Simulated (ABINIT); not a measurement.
# BeTe (F-43m) in ABINIT: reference runs

Aim: a first look at BeTe with PBE, on the cell as given and on a disturbed one.

Program: ABINIT 10.8.3 (patched build). These are calculated values, not measurements. Logs are shortened: lines on timing, memory, paths and dates and some standing lists are left out, and cuts for length are marked. The log counts tension as positive stress, the text compression.

### 1 The structure

Symmetry: F-43m, No. 216, cubic system. Conventional cell: a = 5.540 Å, b = 5.540 Å, c = 5.540 Å, α = 90.00°, β = 90.00°, γ = 90.00°. Around Te (site symmetry -43m) lie 4 Be at 2.40 Å. Be (site symmetry -43m) has 4 Te at 2.40 Å as nearest neighbours.

### 2 Single point, PBE

Contents of run.abi:

```
# Pseudopotentials
pp_dirpath "./"
pseudos "Te.GGA_PBE-JTH.xml, Be.GGA_PBE-JTH.xml"

# Structure
acell 3.9173715678 3.9173715678 3.9173715678 Angstrom
rprim
     0.0000000000     0.7071067812     0.7071067812
     0.7071067812     0.0000000000     0.7071067812
     0.7071067812     0.7071067812     0.0000000000
ntypat 2
znucl 52 4
natom 2
typat 1 2
xcart
     4.1550000000     4.1550000000     4.1550000000
     0.0000000000     0.0000000000     0.0000000000 Angstrom

# Plane-wave basis
ecut 19.0
pawecutdg 38.0

# k points
kptopt 1
ngkpt 8 8 8
nshiftk 1
shiftk 0.0 0.0 0.0

# Exchange and correlation
ixc 11

# Bands and occupations
nband 9
occopt 3
tsmear 0.05 eV

# SCF cycle
nstep 100
tolvrs 1.0e-9

# Output
iomode 3
prtwf 0
prtden 0
prteig 0
prtebands 0
```

Potentials or basis: JTH PAW PBE v2.0.

The run is started by

```sh
> abinit run.abi > log 2>&1
```

run.abo:

```text
.Version 10.8.3 of ABINIT
 Symmetries : space group F-4 3 m (#216); Bravais cF (face-center cubic)
================================================================================
 Values of the parameters that define the memory need of the present run
     intxc =       0    ionmov =       0      iscf =      17    lmnmax =       8
     lnmax =       4     mgfft =      30  mpssoang =       2    mqgrid =    3001
     natom =       2  nloc_mem =       2    nspden =       1   nspinor =       1
    nsppol =       1      nsym =      24    n1xccc =       1    ntypat =       2
    occopt =       3   xclevel =       2
       mpw =        1151          nfft =       27000          nkpt =          29
 PAW method is used; the additional fine FFT grid is defined by:
   mgfftf=        45    nfftf =     91125
================================================================================
================================================================================

--------------------------------------------------------------------------------
------------- Echo of variables that govern the present computation ------------
--------------------------------------------------------------------------------
 -outvars: echo values of preprocessed input variables --------
            acell      7.4027593966E+00  7.4027593966E+00  7.4027593966E+00 Bohr
              amu      1.27600000E+02  9.01218200E+00
             ecut      1.90000000E+01 Hartree
              ixc          11
         kptrlatt        8    0    0      0    8    0      0    0    8
          kptrlen      5.92220752E+01
            natom           2
            nband           9
            ngfft          30      30      30
          ngfftdg          45      45      45
             nkpt          29
            nstep         100
             nsym          24
           ntypat           2
           occopt           3
        pawecutdg      3.80000000E+01 Hartree
         pawxcdev           0
           prtden           0
        prtebands           0
           prteig           0
            prtwf           0
            rprim      0.0000000000E+00  7.0710678120E-01  7.0710678120E-01
                       7.0710678120E-01  0.0000000000E+00  7.0710678120E-01
                       7.0710678120E-01  7.0710678120E-01  0.0000000000E+00
          spgroup         216
           tolvrs      1.00000000E-09
           tsmear      1.83746611E-03 Hartree
            typat      1  2
           useylm           1
           xangst      4.1550000000E+00  4.1550000000E+00  4.1550000000E+00
                      -1.0718343546E-10 -1.0718343546E-10 -1.0718343546E-10
            xcart      7.8518120531E+00  7.8518120531E+00  7.8518120531E+00
                      -2.0254733826E-10 -2.0254733826E-10 -2.0254733826E-10
             xred      7.4999999998E-01  7.4999999998E-01  7.4999999998E-01
                      -1.9347190516E-11 -1.9347190516E-11 -1.9347190516E-11
            znucl       52.00000    4.00000

================================================================================

 chkinp: Checking input parameters for consistency.

================================================================================
== DATASET  1 ==================================================================

--- !DatasetInfo
iteration_state: {dtset: 1, }
dimensions: {natom: 2, nkpt: 29, mband: 9, nsppol: 1, nspinor: 1, nspden: 1, mpw: 1151, }
cutoff_energies: {ecut:  19.0, pawecutdg:  38.0, }
electrons: {nelect:   1.00000000E+01, charge:   0.00000000E+00, occopt:   3.00000000E+00, tsmear:   1.83746611E-03, }
meta: {optdriver: 0, ionmov: 0, optcell: 0, iscf: 17, paral_kgb: 0, }
...

 Exchange-correlation functional for the present dataset will be:
  GGA: Perdew-Burke-Ernzerhof functional - ixc=11
  J.P.Perdew, K.Burke, M.Ernzerhof, PRL 77, 3865 (1996)

 Real(R)+Recip(G) space primitive vectors, cartesian coordinates (Bohr,Bohr^-1):
 R(1)=  0.0000000  5.2345414  5.2345414  G(1)= -0.0955194  0.0955194  0.0955194
 R(2)=  5.2345414  0.0000000  5.2345414  G(2)=  0.0955194 -0.0955194  0.0955194
 R(3)=  5.2345414  5.2345414  0.0000000  G(3)=  0.0955194  0.0955194 -0.0955194
 Unit cell volume ucvol=  2.8685730E+02 bohr^3
 Angles (23,13,12)=  6.00000000E+01  6.00000000E+01  6.00000000E+01 degrees

 Coarse grid specifications (used for wave-functions):

 getcut: wavevector=  0.0000  0.0000  0.0000  ngfft=  30  30  30
         ecut(hartree)=     19.000   => boxcut(ratio)=   2.06761

 Fine grid specifications (used for densities):

 getcut: wavevector=  0.0000  0.0000  0.0000  ngfft=  45  45  45
         ecut(hartree)=     38.000   => boxcut(ratio)=   2.14191

--- Pseudopotential description ------------------------------------------------
- pspini: atom type   1  psp file is ./Te.GGA_PBE-JTH.xml
 Pseudopotential format is: paw10
 basis_size (lnmax)=  4 (lmn_size=  8), orbitals=   0   0   1   1
 Spheres core radius: rc_sph= 2.31107438
 Shapefunction is SIN type: shapef(r)=[sin(pi*r/rshp)/(pi*r/rshp)]**2
 Radius for shape functions =  2.10488624
 Compensation charge density is not taken into account in XC energy/potential

- pspini: atom type   2  psp file is ./Be.GGA_PBE-JTH.xml
 Pseudopotential format is: paw10
 basis_size (lnmax)=  4 (lmn_size=  8), orbitals=   0   0   1   1
 Spheres core radius: rc_sph= 1.60727588
 Shapefunction is SIN type: shapef(r)=[sin(pi*r/rshp)/(pi*r/rshp)]**2
 Radius for shape functions =  1.40108027
 Compensation charge density is not taken into account in XC energy/potential

   1.14173192E+03                                ecore*ucvol(ha*bohr**3)
--------------------------------------------------------------------------------

[... 7 lines left out ...]

     iter   Etot(hartree)      deltaE(h)  residm     nres2
 ETOT  1  -22.378954404456    -2.238E+01 3.106E+01 2.323E+00
 ETOT  2  -23.119585188195    -7.406E-01 3.121E-02 8.043E-01
 ETOT  3  -23.116226660786     3.359E-03 1.910E-02 2.036E-01
 ETOT  4  -23.115433826640     7.928E-04 2.556E-03 8.454E-03
 ETOT  5  -23.115464816942    -3.099E-05 2.931E-03 1.234E-03
 ETOT  6  -23.115480876724    -1.606E-05 5.361E-04 3.872E-05
 ETOT  7  -23.115480860629     1.609E-08 2.693E-04 7.272E-06
 ETOT  8  -23.115480941716    -8.109E-08 4.225E-05 5.311E-07
 ETOT  9  -23.115480942608    -8.918E-10 2.051E-05 3.219E-08
 ETOT 10  -23.115480942977    -3.685E-10 3.103E-06 1.720E-09
 ETOT 11  -23.115480943008    -3.132E-11 1.613E-06 1.798E-10

 At SCF step   11       nres2   =  1.80E-10 < tolvrs=  1.00E-09 =>converged.

 Cartesian components of stress tensor (hartree/bohr^3)
  sigma(1 1)= -1.49998386E-04  sigma(3 2)=  0.00000000E+00
  sigma(2 2)= -1.49998386E-04  sigma(3 1)=  0.00000000E+00
  sigma(3 3)= -1.49998386E-04  sigma(2 1)=  0.00000000E+00

--- !ResultsGS
iteration_state: {dtset: 1, }
comment   : Summary of ground state results
lattice_vectors:
- [  0.0000000,   5.2345414,   5.2345414, ]
- [  5.2345414,   0.0000000,   5.2345414, ]
- [  5.2345414,   5.2345414,   0.0000000, ]
lattice_lengths: [   7.40276,    7.40276,    7.40276, ]
lattice_angles: [ 60.000,  60.000,  60.000, ] # degrees, (23, 13, 12)
lattice_volume:   2.8685730E+02
convergence: {deltae: -3.132E-11, res2:  1.798E-10, residm:  1.613E-06, diffor: null, }
etotal    :  -2.31154809E+01
entropy   :   0.00000000E+00
fermie    :  -1.38563512E-01
cartesian_stress_tensor: # hartree/bohr^3
- [ -1.49998386E-04,   0.00000000E+00,   0.00000000E+00, ]
- [  0.00000000E+00,  -1.49998386E-04,   0.00000000E+00, ]
- [  0.00000000E+00,   0.00000000E+00,  -1.49998386E-04, ]
pressure_GPa:   4.4131E+00
xred      :
- [  7.5000E-01,   7.5000E-01,   7.5000E-01, Te]
- [ -1.9347E-11,  -1.9347E-11,  -1.9347E-11, Be]
cartesian_forces: # hartree/bohr
- [ -1.28599864E-29,  -1.28599864E-29,   3.85799591E-29, ]
- [  1.28599864E-29,   1.28599864E-29,  -3.85799591E-29, ]
force_length_stats: {min:   4.26517495E-29, max:   4.26517495E-29, mean:   4.26517495E-29, }
...

 Integrated electronic density in atomic spheres:
 ------------------------------------------------
 Atom  Sphere_radius  Integrated_density
    1        2.31107          3.24484847
    2        1.60728          2.53534151

================================================================================

 ----iterations are completed or convergence reached----

 Mean square residual over all n,k,spin=   74.351E-10; max=  16.125E-07
 reduced coordinates (array xred) for    2 atoms
       0.749999999981      0.749999999981      0.749999999981
      -0.000000000019     -0.000000000019     -0.000000000019
 rms dE/dt=  1.9040E-28; max dE/dt=  2.6926E-28; dE/dt below (all hartree)
    1      -0.000000000000     -0.000000000000      0.000000000000
    2       0.000000000000      0.000000000000      0.000000000000

 cartesian coordinates (angstrom) at end:
    1      4.15500000000000     4.15500000000000     4.15500000000000
    2     -0.00000000010718    -0.00000000010718    -0.00000000010718

 cartesian forces (hartree/bohr) at end:
    1     -0.00000000000000    -0.00000000000000     0.00000000000000
    2      0.00000000000000     0.00000000000000    -0.00000000000000
 frms,max,avg= 2.4624999E-29 3.8579959E-29   0.000E+00  0.000E+00  0.000E+00 h/b

 cartesian forces (eV/Angstrom) at end:
    1     -0.00000000000000    -0.00000000000000     0.00000000000000
    2      0.00000000000000     0.00000000000000    -0.00000000000000
 frms,max,avg= 1.2662684E-27 1.9838613E-27   0.000E+00  0.000E+00  0.000E+00 e/A
 length scales=  7.402759396560  7.402759396560  7.402759396560 bohr
              =  3.917371567800  3.917371567800  3.917371567800 angstroms
 Fermi (or HOMO) energy (hartree) =  -0.13856   Average Vxc (hartree)=  -0.34337
 Eigenvalues (hartree) for nkpt=  29  k points:
 kpt#   1, nband=  9, wtk=  0.00195, kpt=  0.0000  0.0000  0.0000 (reduced coord)
  -3.85912   -0.63654   -0.17255   -0.17255   -0.17255   -0.03888   -0.03888   -0.03888
  -0.01675
      occupation numbers for kpt#   1
   2.00000    2.00000    2.00000    2.00000    2.00000    0.00000    0.00000    0.00000
   0.00000
 prteigrs : prtvol=0 or 1, do not print more k-points.

--- !EnergyTerms
iteration_state     : {dtset: 1, }
comment             : Components of total free energy in Hartree
kinetic             :  4.42514328150990E+00
hartree             :  2.51934745666433E+00
xc                  : -4.91879511555895E+00
Ewald energy        : -1.32249291246634E+01
psp_core            :  3.98013897201748E+00
local_psp           : -7.86761498786583E+00
PAW spherical_terms : -8.02877839971226E+00
internal            : -2.31154879176088E+01
'-kT*entropy'       : -8.20584363101820E-12
total_energy        : -2.31154879176170E+01
total_energy_eV     : -6.29004469990582E+02
...

--- !EnergyTermsDC
iteration_state     : {dtset: 1, }
comment             : '"Double-counting" decomposition of free energy'
band_energy         : -1.05908981334413E+01
Ewald energy        : -1.32249291246634E+01
psp_core            :  3.98013897201748E+00
xc_dc               : -3.31852985108161E+00
PAW spherical_terms :  3.87371941691028E-02
internal            : -2.31154809429998E+01
'-kT*entropy'       : -8.20584363101820E-12
total_energy_dc     : -2.31154809430080E+01
total_energy_dc_eV  : -6.29004280201803E+02
...

--- !EnergyTermsWithPAWCore
iteration_state     : {dtset: 1, }
comment             : 'Components of total free energy, including PAW core contributions'
Total energy        : -6.80939116625736E+03
Total energy DC     : -6.80939115928275E+03
Total energy (eV)   : -1.85292973125000E+05
Total energy DC (eV): -1.85292972935211E+05
...

 Cartesian components of stress tensor (hartree/bohr^3)
  sigma(1 1)= -1.49998386E-04  sigma(3 2)=  0.00000000E+00
  sigma(2 2)= -1.49998386E-04  sigma(3 1)=  0.00000000E+00
  sigma(3 3)= -1.49998386E-04  sigma(2 1)=  0.00000000E+00

-Cartesian components of stress tensor (GPa)         [Pressure=  4.4131E+00 GPa]
- sigma(1 1)= -4.41310487E+00  sigma(3 2)=  0.00000000E+00
- sigma(2 2)= -4.41310487E+00  sigma(3 1)=  0.00000000E+00
- sigma(3 3)= -4.41310487E+00  sigma(2 1)=  0.00000000E+00

== END DATASET(S) ==============================================================
================================================================================

 -outvars: echo values of variables after computation  --------
            acell      7.4027593966E+00  7.4027593966E+00  7.4027593966E+00 Bohr
           etotal     -2.3115480943E+01
            fcart     -1.2859986355E-29 -1.2859986355E-29  3.8579959065E-29
                       1.2859986355E-29  1.2859986355E-29 -3.8579959065E-29
            rprim      0.0000000000E+00  7.0710678120E-01  7.0710678120E-01
                       7.0710678120E-01  0.0000000000E+00  7.0710678120E-01
                       7.0710678120E-01  7.0710678120E-01  0.0000000000E+00
           strten     -1.4999838582E-04 -1.4999838582E-04 -1.4999838582E-04
                       0.0000000000E+00  0.0000000000E+00  0.0000000000E+00
           xangst      4.1550000000E+00  4.1550000000E+00  4.1550000000E+00
                      -1.0718343546E-10 -1.0718343546E-10 -1.0718343546E-10
             xred      7.4999999998E-01  7.4999999998E-01  7.4999999998E-01
                      -1.9347190516E-11 -1.9347190516E-11 -1.9347190516E-11
 Calculation completed.
```

Run time: 11 s. Hardware: 1 thread of Arm Neoverse V1, shared host; peak memory 0.1 GiB.

Results:

```
Free energy                                           : -629.0043 eV
Pressure                                              : 4.4 GPa
Band gap on the k mesh                                : 1.85 eV, indirect (least direct gap 3.64 eV)
Valence electrons inside the program's atomic spheres : Te 3.24; Be 2.54
```

Caveat: spin-orbit coupling is left out, which moves the levels of the heavy elements. A k mesh can miss the band edges.

### 3 Single point, PBE

Contents of run.py:

```python
import json, os
import numpy as np
from ase.units import GPa
from ase.calculators.abinit import Abinit, AbinitProfile
from ase import Atoms

atoms = Atoms(['Te', 'Be'],
              cell=[[0.0, 2.77, 2.77], [2.77, 0.0, 2.77], [2.77, 2.77, 0.0]],
              scaled_positions=[[0.75, 0.75, 0.75], [0.0, 0.0, 0.0]],
              pbc=True)

profile = AbinitProfile(command='abinit', pp_paths=[os.path.abspath('pseudos')])
params = dict(
    pps='pawxml', xc='PBE',
    ecut=517.0163,
    pawecutdg=1034.0327,
    kptopt=1,
    ngkpt=[8, 8, 8],
    nshiftk=1,
    shiftk=[0.0, 0.0, 0.0],
    ixc=11,
    nband=9,
    occopt=3,
    tsmear=0.05,
    nstep=100,
    tolvrs=1e-09,
    prtwf=0,
    prtden=0,
)

atoms.calc = Abinit(profile=profile, directory='run', **params)
energy = atoms.get_potential_energy()
forces = atoms.get_forces()
stress = atoms.get_stress()
print(f'energy {energy:.6f} eV')
print('forces (eV/A)')
print(np.round(forces, 5))
print('stress (GPa, Voigt, tension positive)', np.round(stress / GPa, 4))
json.dump(dict(energy=energy, forces=forces.tolist(), stress=stress.tolist(), cell=atoms.cell.tolist(), frac=atoms.get_scaled_positions(wrap=False).tolist()), open('results.json', 'w'))
```

Potentials or basis: JTH PAW PBE v2.0.

The run is started by

```sh
> python run.py
```

It took 12 s on 1 thread of Arm Neoverse V1, shared host; peak memory 0.1 GiB.

The run converged. Its results:

```
Free energy                                           : -629.0043 eV
Pressure                                              : 4.4 GPa
Band gap on the k mesh                                : 1.85 eV, indirect (least direct gap 3.64 eV)
Valence electrons inside the program's atomic spheres : Te 3.24; Be 2.54
```

Levels at points of the mesh, in eV from the valence-band top:
```tsv
k point	band 3	band 4	band 5	band 6	band 7	band 8
(0.00, 0.00, 0.00)	0.00	0.00	0.00	3.64	3.64	3.64
(0.50, 0.00, 0.00)	-5.85	-1.20	-1.20	3.25	4.63	4.63
(0.50, 0.50, 0.00)	-5.37	-2.81	-2.81	1.85	2.59	10.27
```

Caveat: spin-orbit coupling is left out, which moves the levels of the heavy elements. A k mesh can miss the band edges.

### 4 Single point, PBE (atoms moved at random, drawn with an rms of 0.05 Å)

Contents of run.abi:

```
# Pseudopotentials
pp_dirpath "./"
pseudos "Te.GGA_PBE-JTH.xml, Be.GGA_PBE-JTH.xml"

# Structure
acell 3*1.0 Angstrom
rprim
     0.0000000000     2.7700000000     2.7700000000
     2.7700000000     0.0000000000     2.7700000000
     2.7700000000     2.7700000000     0.0000000000
ntypat 2
znucl 52 4
natom 2
typat 1 2
xcart
     7.8004716661     7.7778793856     7.9136738577
    -0.0595533771     0.0361654463    -0.0436665441
chkprim 0
chksymtnons 0
tolsym 1.0e-6

# Plane-wave basis
ecut 19.0
pawecutdg 38.0

# k points
kptopt 1
ngkpt 8 8 8
nshiftk 1
shiftk 0.0 0.0 0.0

# Exchange and correlation
ixc 11

# Bands and occupations
nband 9
occopt 3
tsmear 0.05 eV

# SCF cycle
nstep 100
tolvrs 1.0e-9

# Output
iomode 3
prtwf 0
prteig 0
prtebands 0
enunit 1
prtden 1
prtvha 1
prtvclmb 1
prtpot 1
```

The run is started by

```sh
> abinit run.abi > log 2>&1
```

It took 76 s on 1 thread of Arm Neoverse V1, shared host; peak memory 0.17 GiB.

The run converged. Its results:

```yaml
Free_energy: -628.9790 eV
Pressure: 4.6 GPa
Largest_force: 0.628 eV/Å
Band_gap_on_the_k_mesh: 1.58 eV, indirect (least direct gap 3.23 eV)
Valence_electrons_inside_the_program's_atomic_spheres: Te 3.25; Be 2.54
```

Forces in eV/Å, atoms in the order of the input:
```
Te   0.045  0.452 -0.433
Be  -0.045 -0.452  0.433
```

Stress tensor (GPa, compression positive):
```
 4.65  1.28 -1.34
 1.28  4.54 -0.12
-1.34 -0.12  4.55
```

Levels at points of the mesh, in eV from the valence-band top:
| k point | band 3 | band 4 | band 5 | band 6 | band 7 | band 8 |
| --- | --- | --- | --- | --- | --- | --- |
| (0.00, 0.00, 0.00) | -0.52 | -0.26 | 0.00 | 3.23 | 3.38 | 3.56 |
| (0.50, 0.00, 0.00) | -6.11 | -1.65 | -1.24 | 2.98 | 4.08 | 4.69 |
| (0.00, 0.50, 0.00) | -6.00 | -1.61 | -1.38 | 2.95 | 4.11 | 4.45 |
| (0.50, 0.50, 0.00) | -5.63 | -3.14 | -2.99 | 1.58 | 2.34 | 9.90 |
| (0.00, 0.00, 0.50) | -6.20 | -1.54 | -1.30 | 3.03 | 4.27 | 4.65 |
| (0.50, 0.00, 0.50) | -5.63 | -3.14 | -2.98 | 1.58 | 2.34 | 9.90 |
| (0.00, 0.50, 0.50) | -5.63 | -3.07 | -3.04 | 1.58 | 2.32 | 10.02 |
| (0.50, 0.50, 0.50) | -6.11 | -1.66 | -1.24 | 2.98 | 4.07 | 4.69 |

Caveat: spin-orbit coupling is left out, which moves the levels of the heavy elements. A k mesh can miss the band edges.

### 5 Equation of state, PBE

Contents of run.abi:

```
# Datasets: one volume each
ndtset 7
getwfk -1
scalecart1 3*0.9795861087
scalecart2 3*0.9864848297
scalecart3 3*0.9932883884
scalecart4 3*1.0000000000
scalecart5 3*1.0066227096
scalecart6 3*1.0131594038
scalecart7 3*1.0196128224

# Pseudopotentials
pp_dirpath "./"
pseudos "Te.GGA_PBE-JTH.xml, Be.GGA_PBE-JTH.xml"

# Structure
acell 7.4027593915 7.4027593915 7.4027593915
rprim
     0.0000000000     0.7071067812     0.7071067812
     0.7071067812     0.0000000000     0.7071067812
     0.7071067812     0.7071067812     0.0000000000
ntypat 2
znucl 52 4
natom 2
typat 1 2
xred
     0.7500000000     0.7500000000     0.7500000000
     0.0000000000     0.0000000000     0.0000000000

# Plane-wave basis
ecut 19.0
pawecutdg 38.0

# k points
kptopt 1
ngkpt 8 8 8
nshiftk 1
shiftk 0.0 0.0 0.0

# Exchange and correlation
ixc 11

# Bands and occupations
nband 9
occopt 3
tsmear 0.00183747

# SCF cycle
nstep 100
tolvrs 1.0e-9

# Output
iomode 3
prtwf 1
prtden 0
prteig 0
prtebands 0
enunit 2
```

The run is started by

```sh
> abinit run.abi > log 2>&1
```

Run time: 56 s. Hardware: 1 thread of Arm Neoverse V1, shared host; peak memory 0.13 GiB.

The run converged. Its results:

```yaml
Equilibrium_volume: "22.74 Å³/atom (rough: see the caveat)"
Bulk_modulus: 58 GPa (rough)
```

Energy against volume, from the lowest point:
```tsv
volume (Å³/atom)	energy (meV/atom)
19.979	74.29
20.404	51.35
20.829	33.14
21.254	19.24
21.679	9.33
22.104	3.05
22.529	0.00
```

Caveat: pressures at fixed basis lie under the slope of the energies; the minimum lies near or beyond the end of the volumes run.

### 6 Summary

```csv
task,cell,gap on the mesh (eV),pressure (GPa)
single point,as given,1.85,4.4
single point,"atoms moved at random, drawn with an rms of 0.05 Å",1.58,4.6
equation of state,as given,-,-
```

Alike in all rows: level PBE; potentials or basis JTH PAW PBE v2.0; no spin polarisation; k mesh 8 × 8 × 8; cutoff (eV) 517; smearing fermi-dirac 0.05 eV.

Caveats: spin-orbit coupling is left out, which moves the levels of the heavy elements (some runs); pressures at fixed basis lie under the slope of the energies (some runs); the minimum lies near or beyond the end of the volumes run (some runs).

Absolute energies hang on the potentials; compare differences alone.
